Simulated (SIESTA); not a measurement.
The system is Cu2O (Cuprite).

```
Cu O
1.0
     4.26000    0.00000    0.00000
     0.00000    4.26000    0.00000
     0.00000    0.00000    4.26000
Cu O
4 2
Cartesian
  3.1950 1.0650 3.1950
  3.1950 3.1950 1.0650
  1.0650 3.1950 3.1950
  1.0650 1.0650 1.0650
  2.1300 2.1300 2.1300
  0.0000 0.0000 0.0000
```

```yaml
Program: SIESTA 5.4.2
Task: relaxation of cell and atoms
Functional: PBE
Potentials_or_basis: PseudoDojo 0.4 standard (PBE files)
Basis: TZ (energy shift 0.02 Ry)
Grid_cutoff: 800 Ry
Energy_shift: 0.02 Ry
k_mesh: 6 × 6 × 6
Occupations: fermi-dirac, width 0.05 eV
Spin: no spin polarisation
```

At the start: pressure -19.9 GPa; volume 12.88 Å³/atom.

Task: How do energy, volume and symmetry change on relaxing?

Result: Over 5 steps the energy falls by 120.7 meV/atom and the volume is 11.21 Å³/atom (-13.0 %); space group Pn-3m (No. 224, to 0.05 Å).

Step by step:
```csv
step,energy change (eV),largest force (eV/Å),pressure (GPa),volume (Å³)
1,0.0000,0.0000,-19.89,77.31
2,-0.1057,0.0000,-18.64,76.43
3,-0.6888,0.0000,-5.54,69.16
4,-0.7210,0.0000,1.85,66.66
5,-0.7244,0.0000,-0.08,67.26
```

Final structure:
```
CELL_PARAMETERS angstrom
4.06681 0.00000 0.00000
0.00000 4.06681 0.00000
0.00000 0.00000 4.06681
ATOMIC_POSITIONS crystal
Cu 0.75000 0.25000 0.75000
Cu 0.75000 0.75000 0.25000
Cu 0.25000 0.75000 0.75000
Cu 0.25000 0.25000 0.25000
O 0.50000 0.50000 0.50000
O 0.00000 0.00000 0.00000
```

Caveat: the basis has no polarisation orbitals; semicore shells carry a single zeta, which can move pressures by several GPa and volumes by a few percent; the volume moved by -13 % from the deposited cell, more than functionals usually miss; the basis of atomic orbitals isn't converged, which shifts pressures, moduli and gaps.

Cost: the PBE cell relaxation behind this (6 atoms in its input) took 1.7 min (wall time) on one thread of Arm Neoverse V2. The host was shared with other jobs.
